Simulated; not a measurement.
ZnSe: changes ranked by their effect on the pressure

```xyz
2
Lattice="0.0000 2.8338 2.8338 2.8338 0.0000 2.8338 2.8338 2.8338 0.0000" Properties=species:S:1:pos:R:3 pbc="T T T"
Zn    0.0000    0.0000    0.0000
Se    4.2507    4.2507    4.2507
```

Atom numbers follow the list: Zn1, Se2.

The cell is COD entry 9008857, as deposited and not checked against the literature; nothing was relaxed.

All numbers below come from DFT, PBE, all-electron LAPW, scalar-relativistic.

Numerical set-up: a Γ-centred 8×8×8 k mesh, Fermi–Dirac smearing of 0.03 eV, basis error target 1 meV/atom, no spin polarisation.

In this reference run the pressure is 2.1 GPa (positive in compression). Each change below is made alone, on the same k mesh, with fractional coordinates held unless an atom is moved; x, y and z are the Cartesian axes.

**Question.** Order the changes by the shift of the pressure, most negative first.
A. volume scaled by 1.03
B. functional r2scan
C. equal xy, yz and zx engineering shear strains of -1 %
D. volume scaled by 0.98
E. volume scaled by 0.97
F. functional lda

**Answer.** F (-5.5 GPa), B (-2.2 GPa), A (-1.8 GPa), C (0.0 GPa), D (+1.4 GPa), E (+2.2 GPa).

Cost: 7 timed runs behind this (inputs of 2 atoms) took 16 to 39 s of wall time each (median 28 s), on one thread of Arm Neoverse V2 or Intel Xeon Platinum 8375C (Ice Lake), where recorded. Some hosts were shared, and the program was a development build.
